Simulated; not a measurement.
Runs of the program on TaS2. The structure is hexagonal, space group P6_3/mmc (No. 194). The conventional cell has a = 3.339 Å, b = 3.339 Å, c = 12.551 Å, α = 90.00°, β = 90.00°, γ = 120.00°. Ta (site symmetry -6m2) has 6 S at 2.47 Å as nearest neighbours. Around S (site symmetry 3m) lie 3 Ta at 2.47 Å. The cell is a database's computed one.

```tsv
task	level	cell	cutoff (eV)	points for each segment of the path	gap on the mesh (eV)	pressure (GPa)	relaxed volume (Å³/atom)	largest force (eV/Å)
relaxation of cell and atoms	PBE+D4	relaxed	420	-	-	0.0	18.96	-
single point	PBE	as given	350	-	none	1.5	-	0.20
relaxation of cell and atoms	RPBE+D4	relaxed	420	-	none	0.0	18.21	-
band structure	PBE	as given	420	14	none	(a)	-	0.20
```

Alike in all rows: potentials or basis built-in PAW; no spin polarisation; k mesh 9 × 9 × 3; smearing fermi-dirac 0.05 eV.

**Question.** Estimate the missing entries.

**Answer.** (a) 1.4.

Caveats: the plane-wave basis is chosen anew once the cell has moved, so the energies of steps on either side of that aren't comparable (some runs); this functional lacks dispersion, which binds the layers, so the pressure and a relaxed spacing across them are unreliable (some runs); the cutoff lies under the one recommended for these potentials (some runs); the PAW data sets come from PBE, with cores solved anew for the run's functional, which leaves a small shift of forces and pressure (some runs); spin-orbit coupling is left out, which moves the levels of the heavy elements (some runs).

A k mesh can miss the band edges, and the runs leave out spin-orbit coupling on Ta.

A gap of «none» marks a metal or a gap under the smearing width.

Wall time of the runs with 6 atoms in the input: PBE single point, 1.6 s; PBE band structure, 7.7 s; PBE+D4 cell relaxation, 16 s; RPBE+D4 cell relaxation, 18 s. They ran on 2 threads of Intel Xeon at 2.6 GHz (Ice Lake). Launch command: `dft run input.yaml --threads 2 --pin off --max-ram 5120MiB --backend cpu --events-out ev --progress --plain --runs-dir out`. Each time covers all that its run computed. The hosts were shared, so the times are rough. The program was a development build.
